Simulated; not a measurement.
The calculation used an electronic-structure code, DFT PBE, scalar-relativistic, plane waves, PAW. All cells share a 420 eV cutoff and Γ-centred k meshes spaced at most about 0.3 Å⁻¹ (about 0.25 or finer for metals, 2π included). No spin polarisation in the final relaxations.

These are static total energies at zero pressure.

Two relaxed structures of HfS:

A.

Space group Pm-3m (No. 221). a = 3.196 Å, b = 3.196 Å, c = 3.196 Å, α = 90.00°, β = 90.00°, γ = 90.00°
| atom | site | symmetry | x | y | z |
| --- | --- | --- | --- | --- | --- |
| Hf | 1b | m-3m | 0.5000 | 0.5000 | 0.5000 |
| S | 1a | m-3m | 0.0000 | 0.0000 | 0.0000 |

B.

Space group P-6m2 (No. 187). a = 3.398 Å, b = 3.398 Å, c = 3.452 Å, α = 90.00°, β = 90.00°, γ = 120.00°
```tsv
atom	site	symmetry	x	y	z
Hf	1a	-6m2	0.0000	0.0000	0.0000
S	1f	-6m2	0.6667	0.3333	0.5000
```

Task: Which would you expect to be lower, and how large is the difference?

Result: B is lower, by 0.38 eV/atom. A has the caesium chloride type, space group Pm-3m (No. 221), 16.3 Å³/atom and no gap on its mesh; B has the tungsten carbide type, space group P-6m2 (No. 187), 17.3 Å³/atom and no gap. Counting S atoms around Hf (those within 1.25 times the shortest such distance or 1.15 times the sum of covalent radii, 1.27 where that leaves under three), A has Hf 8 and B has Hf 6. The lower one is the more open, so pressure narrows the difference. In A, around Hf lie 8 S at 2.77 Å and 6 Hf at 3.20 Å; S is surrounded by 8 Hf at 2.77 Å and 6 S at 3.20 Å. In B, around Hf lie 6 S at 2.61 Å; around S lie 6 Hf at 2.61 Å. Origin: A was invented; B is a Materials Project cell, relaxed.

Spin–orbit coupling, which can matter for Hf, is left out. The zero gap of P-6m2 may come from the functional, which often closes small gaps, or the cell may be a true semimetal. Cells relaxed within their symmetry can be saddle points.

The preference for the tungsten carbide type, by 0.38 eV/atom, fits a compound in which a few strong, directional Hf–S bonds count for more than dense packing. Going from eight to six sulfur neighbours shortens Hf–S from 2.77 to 2.61 Å, which strengthens the overlap between Hf 5d and S 3p. The caesium chloride cell also pushes sulfur atoms to within 3.20 Å of each other, well inside their usual van der Waals contact, so closed-shell repulsion probably adds to its cost.

Formally divalent Hf keeps two d electrons. In the trigonal prism of B these can enter low-lying d states that also bond between metal atoms, which suggests an electronic contribution beyond simple size effects. Shorter Hf–Hf contacts can't be the reason, since they are closer in A.

The result agrees with the tungsten carbide structure known for HfS. Because no octahedral structure such as rock salt or nickel arsenide was compared, the energy difference doesn't isolate the preference for prismatic coordination from that for six neighbours.

Time and hardware: of two of the runs behind this (PBE cell relaxation; inputs of 2 atoms), the shorter took 34 s of wall time and the longer 2.3 min, on one thread of Arm Neoverse V1. Launch command: `dft run input.yaml --threads 1 --pin off --max-ram 2560MiB --backend cpu --events-out ev --progress --plain --runs-dir out`. The hosts were shared, so the times are rough. The program was a development build.
